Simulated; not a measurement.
## One structure, 5 elements: YN, ZrN, NbN, MoN, RuN

Plane-wave DFT with scalar-relativistic PAW potentials, cutoff 420 eV, Γ-centred meshes chosen by cell and gap, Gaussian smearing with energies taken to zero width. Every cell was relaxed (cell and atoms) in a run of its own, within the symmetry of its start. Functional: PBEsol.

All members share space group Fm-3m and the same sites; only the element on one set of sites changes (Y, Zr, Nb, Mo, Ru). Members needn't be the stable form of their composition. Energies over the elements, where given, are against the elements' standard states in the same functional (H₂, N₂, O₂ and halogens uncorrected, Hg as a solid). The first member:

Space group Fm-3m (No. 225). a = 4.856 Å, b = 4.856 Å, c = 4.856 Å, α = 90.00°, β = 90.00°, γ = 90.00°
```json
{"atom": "Y", "site": "4a", "symmetry": "m-3m", "x": "0.0000", "y": "0.0000", "z": "0.0000"}
{"atom": "N", "site": "4b", "symmetry": "m-3m", "x": "0.5000", "y": "0.0000", "z": "0.0000"}
```

**Question.** How do size, gap and binding change along the row?

**Answer.**
| compound | V (Å³/atom) | a (Å) | gap on mesh (eV) | energy over elements (eV/atom) | largest moment (μB) |
| --- | --- | --- | --- | --- | --- |
| YN | 14.32 | 4.856 | 0.08 | -1.848 | no spin |
| ZrN | 11.79 | 4.552 | 0.00 | -1.934 | no spin |
| NbN | 10.51 | 4.380 | 0.00 | -1.161 | no spin |
| MoN | 9.89 | 4.292 | 0.00 | -0.205 | no spin |
| RuN | 9.63 | 4.256 | 0.00 | 0.788 | 0.32 |

Over the series the volume shrinks at each step along the row; none has a gap that these meshes resolve (gaps under about 0.1 eV aren't resolved; a zero can be real, or an error of the semilocal functional, which closes small gaps); binding against the elements is strongest for Zr. Moments appear for Ru, and a moment swells a cell.

Spin polarisation was left out for MoN, ZrN (a zero moment there is imposed), and a magnetic state may lie lower. Magnetic cells started from one order each; another order can shift an energy by tens of meV per atom.

Cost: 11 timed runs behind this took 0.53 to 29 s of wall time each (median 3.4 s), on 1 to 4 threads of various AMD EPYC, Arm Neoverse and Intel Xeon processors (where recorded). Launch command of the longest: `dft run input.yaml --threads 1 --pin off --max-ram 2560MiB --backend cpu --events-out ev --progress --plain --runs-dir out`. Some hosts were shared, and the program was a development build.
